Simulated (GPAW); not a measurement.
The system is Mo.

```
Mo
1.0
    -1.58381    1.58381    1.58381
     1.58381   -1.58381    1.58381
     1.58381    1.58381   -1.58381
Mo
1
Direct
  0.00000 0.00000 0.00000
```

| Item | Value |
| --- | --- |
| Program | GPAW 26.7.0 |
| Task | relaxation of cell and atoms |
| Functional | revPBE |
| Dispersion | D4 |
| Potentials or basis | the program's PAW data sets (release 1.2.1) made for this functional |
| Cutoff | 600 eV |
| Basis | pw |
| k mesh | 12 × 12 × 12 |
| Occupations | fermi-dirac, width 0.05 eV |
| Spin | no spin polarisation |

At the start: pressure -8.8 GPa; volume 15.89 Å³/atom.

**Question.** How do energy, volume and symmetry change on relaxing?

**Answer.** Over 3 steps the energy falls by 15.3 meV/atom and the volume is 15.35 Å³/atom (-3.4 %); space group Im-3m (No. 229, to 0.05 Å).

Step by step:
```
step  energy change (eV)  largest force (eV/Å)  pressure (GPa)  volume (Å³)
   1              0.0000                0.0000           -8.83        15.89
   2             -0.0151                0.0000            0.78        15.31
   3             -0.0153                0.0000           -0.03        15.35
```

Final structure:
```
Mo
1.0
    -1.56565    1.56565    1.56565
     1.56565   -1.56565    1.56565
     1.56565    1.56565   -1.56565
Mo
1
Cartesian
  0.0000 0.0000 0.0000
```

Caveat: the real-space grid changes only in steps as the cell moves; pairwise dispersion overbinds metals, which lowers pressure and volume.

Cost: the revPBE+D4 cell relaxation behind this needed 29 s of wall time on one thread of Arm Neoverse V1. The host was shared with other jobs.
